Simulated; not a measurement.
Crystal: Ta2O5.

```
Ta O
1.0
     3.67700    0.00000    0.00000
     0.00000    3.89700    0.00000
     0.00000    0.00000    6.21700
Ta O
2 5
Direct
  0.00000 0.00000 0.00000
  0.50000 0.00000 0.50000
  0.00000 0.50000 0.00000
  0.50000 0.00000 0.00000
  0.50000 0.50000 0.50000
  0.00000 0.00000 0.68100
  0.00000 0.00000 0.31900
```

| Item | Value |
| --- | --- |
| Program | unnamed code |
| Task | relaxation of cell and atoms |
| Functional | BLYP |
| Dispersion | D3(BJ) |
| Potentials or basis | built-in PAW |
| Cutoff | 420 eV (not typed: the program's choice for these potentials) |
| k mesh | 7 × 7 × 5 |
| Occupations | fermi-dirac, width 0.05 eV |
| Spin | no spin polarisation |

At the start: volume 12.73 Å³/atom.

Question: Where does the relaxation end?

Answer: It ends after 9 steps and the volume is 13.32 Å³/atom (+4.7 %); space group Pmmm (No. 47, to 0.05 Å).

The path:
| step | energy change (eV) | largest force (eV/Å) | volume (Å³) |
| --- | --- | --- | --- |
| 1 | 0.0000 | 0.8282 | 89.09 |
| 2 | -0.1728 | 0.5584 | 93.22 |
| 3 | -0.1849 | 0.0186 | 92.95 |
| 4 | -0.1864 | 0.0016 | 92.90 |
| 5 | -0.1863 | 0.0002 | 92.93 |
| 6 | -0.2154 | 0.0009 | 92.93 |
| 7 | -0.2150 | 0.0054 | 93.18 |
| 8 | -0.2147 | 0.0006 | 93.23 |
| 9 | -0.2163 | 0.0007 | 93.23 |

Final structure:
```cif
data_structure
_symmetry_space_group_name_H-M 'P 1'
_symmetry_Int_Tables_number 1
_cell_length_a 3.6931
_cell_length_b 3.8818
_cell_length_c 6.5032
_cell_angle_alpha 90.000
_cell_angle_beta 90.000
_cell_angle_gamma 90.000
_cell_volume 93.23
loop_
_atom_site_label
_atom_site_type_symbol
_atom_site_fract_x
_atom_site_fract_y
_atom_site_fract_z
_atom_site_occupancy
Ta1 Ta 0.00000 0.00000 0.00000 1
Ta2 Ta 0.50000 0.00000 0.50000 1
O1 O 0.00000 0.50000 0.00000 1
O2 O 0.50000 0.00000 0.00000 1
O3 O 0.50000 0.50000 0.50000 1
O4 O 0.00000 0.00000 0.67981 1
O5 O 0.00000 0.00000 0.32019 1
```

Caveat: the plane-wave basis is chosen anew once the cell has moved, so the energies of steps on either side of that aren't comparable; the pressure holds a Pulay correction of +0.8 GPa for the finite cutoff; the PAW data sets come from PBE, with cores solved anew for the run's functional, which leaves a small shift of forces and pressure.

Time and hardware: the BLYP+D3(BJ) cell relaxation behind this (7 atoms in its input) took 23 s on 4 threads of Arm Neoverse V1, with a peak memory of 0.49 GiB. The command was `dft run input.yaml --threads 4 --pin off --max-ram 11264MiB --backend cpu --events-out ev --progress --plain --runs-dir out`. The host was shared with other jobs. The program was a development build.
